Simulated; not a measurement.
## Barrier of one jump, O in AlGaN2

Level of theory: DFT PBE, scalar-relativistic, plane waves, PAW. Run with 420 eV cutoff, 2×2×2 k-mesh, shifted by half a step, Gaussian smearing of 0.02 eV, no spin polarisation.

Host crystal, relaxed:

```xyz
4
Lattice="3.1722 0.0000 0.0000 -1.5861 2.7472 0.0000 0.0000 0.0000 5.1428" Properties=species:S:1:pos:R:3 pbc="T T T"
Al    0.0000    0.0000    5.1392
Ga    1.5861    0.9157    2.5574
N     1.5861    0.9157    0.5743
N     0.0000    0.0000    3.2305
```

In a supercell of 16 host sites, interstitial O hops to an equivalent place, moving 1.47 Å between the relaxed ends. Climbing-image nudged elastic band at fixed cell with images 0 (start) to 4 (end), the path measured over all atoms, converged to 0.05 eV/Å; the order of the saddle wasn't checked, and the small cell leaves errors of about a tenth of an eV.

Supercell rows in host cell vectors: 0 -1 1; 0 -1 -1; 2 2 0. O was set at (0.312, 0.625, 0.292) of the host cell.

At the relaxed start O has 1 N at 1.47 Å, 1 Al at 1.83 Å, 1 Ga at 1.83 Å.

(1) How high is the barrier, and where does the atom pass?

Results:

(1) 0.17 eV at image 2, where O has 1 N at 1.51 Å, 1 Ga at 1.87 Å.

Cost: 1 run of about 0.9 core-minutes, on AMD EPYC 9R45 (Zen 5) (shared hosts).